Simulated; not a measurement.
**AlCr2B2: from the listed structure to its properties**

The task, for AlCr2B2: find the equilibrium cell, compute bands, density of states and charges and compare with the cell as listed.

Program: an electronic-structure code. Level of theory: DFT PBE, scalar-relativistic, plane waves, PAW. These are calculated values, not measurements.

## (1) Starting point

Symmetry: Cmmm, No. 65, orthorhombic system. The conventional cell has a = 2.908 Å, b = 10.985 Å, c = 2.909 Å, α = 90.00°, β = 90.00°, γ = 90.00°. Around Al (site symmetry mmm) lie 2 B at 2.25 Å. Around Cr (site symmetry m2m) lie 6 B at 2.15 to 2.17 Å. B (site symmetry m2m) is surrounded by 2 B at 1.76 Å and 6 Cr at 2.15 to 2.17 Å and 1 Al at 2.25 Å.

As a file:

```cif
data_structure
_symmetry_space_group_name_H-M 'P 1'
_symmetry_Int_Tables_number 1
_cell_length_a 5.6819
_cell_length_b 5.6819
_cell_length_c 2.9093
_cell_angle_alpha 90.000
_cell_angle_beta 90.000
_cell_angle_gamma 150.343
_cell_volume 46.48
loop_
_atom_site_label
_atom_site_type_symbol
_atom_site_fract_x
_atom_site_fract_y
_atom_site_fract_z
_atom_site_occupancy
Al1 Al 0.00000 0.00000 0.00000 1
Cr1 Cr 0.64814 0.35186 0.50000 1
Cr2 Cr 0.35186 0.64814 0.50000 1
B1 B 0.79495 0.20505 0.00000 1
B2 B 0.20505 0.79495 0.00000 1
```

The structure comes from the Materials Project (structure only).

## (2) Probe: one point at the start

The input, input.yaml:

```yaml
crystal:
  lattice:
    - [1.4541774837, -5.4927024331, 0.0]
    - [1.4541774837, 5.4927024331, 0.0]
    - [0.0, 0.0, 2.90931293]
  atoms:
    - { symbol: Al, position: [0.0, 0.0, 0.0] }
    - { symbol: Cr, position: [0.64813995, 0.35186005, 0.5], spin: 3.0 }
    - { symbol: Cr, position: [0.35186005, 0.64813995, 0.5], spin: 3.0 }
    - { symbol: B, position: [0.79494687, 0.20505313, 0.0] }
    - { symbol: B, position: [0.20505313, 0.79494687, 0.0] }
basis:
  ecutwfc: 420
kpoints:
  mp_grid: { grid: [6, 6, 6] }
hamiltonian:
  xc: pbe
scf:
  occupations: { method: gaussian, width: 0.1 }
  lower_state_search: "off"
output:
  forces: true
  stress: true
  eigenvalues: true
  populations: true
magnetization:
  spin_polarized: true
```

Launch:

```bash
$ dft run input.yaml --threads 1 --pin off --max-ram 2560MiB --backend cpu --events-out ev --progress --plain --runs-dir out
```

What it wrote, cut to the lines that bear on the results:

```text
[...]
SCF converged after 18 iterations
Magnetization: -0.0001 μB (18.4999 up, 18.5001 down)
Absolute magnetization: 0.0001 μB (∫|ρ↑−ρ↓|, with the PAW one-centre terms)
Spin contamination: 0.0000 ħ² per cell (⟨S²⟩ above its minimum at these occupations)
Per-site moments (μB) at R_I (Å): [(9.093051928293363e-7, 0.9291940565042608), (-5.299886330962754e-5, 0.8867839131021351), (-5.299886330957067e-5, 0.8867839131021351), (2.393398861483762e-6, 0.7250884336461645), (2.3933988614519e-6, 0.7250884336461645)]
Free energy (F): -7607.142289 eV
[...]
E sigma→0 (E₀):  -7607.134803 eV
Entropy (-TS):   -0.014972 eV (-2.994 meV/atom)
Fermi energy:    15.712247 eV
[...]
  atom   2  Cr     0.00000000     0.17862690     0.00000000
  atom   3  Cr     0.00000000    -0.17862690     0.00000000
  atom   4  B      0.00000000     0.11796738     0.00000000
  atom   5  B      0.00000000    -0.11796738     0.00000000
[...]
--- Stress (GPa, compression-positive) ---
        3.632443       0.000000       0.000000
        0.000000       4.578890       0.000000
        0.000000       0.000000       5.588550
  P = ⅓ Tr σ = 4.6000 GPa (46.000 kbar)
--- Band table (eV; the first three rows and the last of 104) ---
[... band rows left out ...]
[...]
--- Löwdin populations: 5 sites ---
  site symbol       q [e]    m [muB]
     0     Al      2.7373     0.0000
     1     Cr     13.6063    -0.0001
     2     Cr     13.6063    -0.0001
     3      B      3.4371     0.0000
     4      B      3.4371     0.0000
  spilling = 0.004756 (of n_electrons = 37.000000)
```

Run time: 9.3 s. Hardware: 1 thread of Intel Xeon 6975P-C (Granite Rapids), shared host; peak memory 0.51 GiB.

By site:

```csv
atom,Löwdin electrons
Al1,2.74
Cr2,13.61
Cr3,13.61
B4,3.44
B5,3.44
```

The Löwdin counts miss 0.18 of the 37 electrons, which the atomic orbitals do not span, so they are no charges.

Read-out: pressure 4.6 GPa, largest force 0.18 eV/Å, gap on this mesh none (metal). By this gap the next run takes a mesh of 12×12×12.

(Continued in part 2 of 4.)
